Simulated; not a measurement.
# Ideal shear of a crystal plane in InP₃

These are results of DFT PBEsol, scalar-relativistic, plane waves, PAW, not measurements. Cutoff 420 eV, Γ-centred 7×7×4 k-points, Gaussian smearing of 0.15 eV. No spin polarisation. Energies are free energies at this smearing, counted from the undisturbed cell; pressure is positive in compression.

Zero of the scan (relaxed at this level; with this scan's settings it stands at -0.1 GPa; it needn't be the usual structure):

```
CELL_PARAMETERS angstrom
3.71499 -2.14485 -3.27938
0.00000 4.28970 -3.27938
7.42997 4.28970 6.55875
ATOMIC_POSITIONS crystal
In 0.72672 0.72672 0.63664
In 0.72672 0.72672 0.13664
In 0.27328 0.27328 0.86336
In 0.27328 0.27328 0.36336
P 0.75881 0.20529 0.89736
P 0.75881 0.20529 0.39736
P 0.20529 0.75881 0.89736
P 0.20529 0.75881 0.39736
P 0.20529 0.20529 0.62060
P 0.20529 0.20529 0.12060
P 0.24119 0.79471 0.60264
P 0.24119 0.79471 0.10264
P 0.79471 0.79471 0.87940
P 0.79471 0.79471 0.37940
P 0.79471 0.24119 0.60264
P 0.79471 0.24119 0.10264
```

The cut lies on the cell's a–b face, a (1 0 1) plane (indices in the standard cell, whose axes needn't be the Cartesian ones shown) of area 29.11 Å², between layers 2.21 Å apart. Vector c is tilted by f times 1·a + 0·b (length 5.400 Å) with the atoms' Cartesian places fixed: one unrelaxed fault a cell. The traction is dγ/du, the slope of γ against the slip u in Å.

| f | γ (mJ/m²) | traction (GPa) |
| --- | --- | --- |
| 0.0000 | 0 | -0.2 |
| 0.1000 | 312 | 11.4 |
| 0.2000 | 1074 | 12.9 |
| 0.3000 | 1341 | -0.6 |
| 0.4000 | 1145 | -5.1 |
| 0.5000 | 1024 | 1.5 |
| 0.6000 | 1266 | 6.1 |
| 0.7000 | 1445 | -1.8 |
| 0.8000 | 1030 | -12.8 |
| 0.9000 | 310 | -11.0 |

Task: Read off the first barrier and the stress needed to climb it, and compare with Frenkel's sinusoid.

Result: The first sampled maximum lies at f = 0.300, a slip of 1.62 Å, with γ ≈ 1341 mJ/m², which stands in for the unstable fault energy γ_us, and the steepest sampled slope before it is 12.9 GPa. A sinusoid γ = γ_us sin²(πu/λ) with its maximum there has λ = 3.24 Å and a largest slope πγ_us/λ = 13.0 GPa (1 mJ/m² per Å = 0.01 GPa). The stand-in is too high: the stress and forces give a traction of 2.6 GPa across the line at this point, so it is no saddle, and slip that bends off the line crosses lower.

Task: Is there a metastable fault on this line?

Result: The samples dip to a local minimum of 1024 mJ/m² at f = 0.500. If it survives relaxation and slip across the line, it is a planar fault that lets a dislocation split into partials, more widely the lower its energy (an antiphase boundary, where the slip puts unlike atoms in each other's places).

The cut is rigid; relaxing the faces lowers these energies and usually the stresses.

In a metal these slopes depend on the k mesh and the smearing.

Cost: 10 runs of about 13 core-minutes in all, on Intel Xeon 6975P-C (Granite Rapids) (shared hosts).